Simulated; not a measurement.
The system is LaP.

```
La P
1.0
     0.00000    3.01250    3.01250
     3.01250    0.00000    3.01250
     3.01250    3.01250    0.00000
La P
1 1
Direct
  0.00000 0.00000 0.00000
  0.50000 0.50000 0.50000
```

Base run:

| Property | Result |
| --- | --- |
| Program | unnamed code |
| Functional | PBE0 |
| Potentials or basis | built-in PAW |
| Cutoff | 420 eV |
| Density cutoff | 1680 eV |
| k mesh | 5 × 5 × 5 |
| Occupations | fermi-dirac, width 0.05 eV |
| Spin | no spin polarisation |

Its results: band gap on the k mesh 0.83 eV, indirect (least direct gap 1.25 eV).

The run is repeated on the same cell with these changes: functional from PBE0 to r2SCAN0; cutoff from 420 eV to 500 eV; density cutoff from 1680 eV to 2000 eV. What comes out?

Band gap on the k mesh 1.01 eV, indirect (least direct gap 1.44 eV).

Caveats: the magnetic or orbital state may not be the lowest; odd divisions of the mesh miss points on the zone boundary, where band edges often lie, so the gap on the mesh can be too wide; spin-orbit coupling is left out, which moves the levels of the heavy elements.

A k mesh can miss the band edges.

Not every run made on this cell is shown here.

Wall times with 2 atoms in the input: PBE0 single point, 22 s; r2SCAN0 single point, 28 s. They ran on 2 threads of Arm Neoverse V1. Launch command: `dft run input.yaml --threads 2 --pin off --max-ram 5632MiB --backend cpu --events-out ev --progress --plain --runs-dir out`. This isn't a like-for-like benchmark. The hosts were shared with other jobs. The program was a development build.
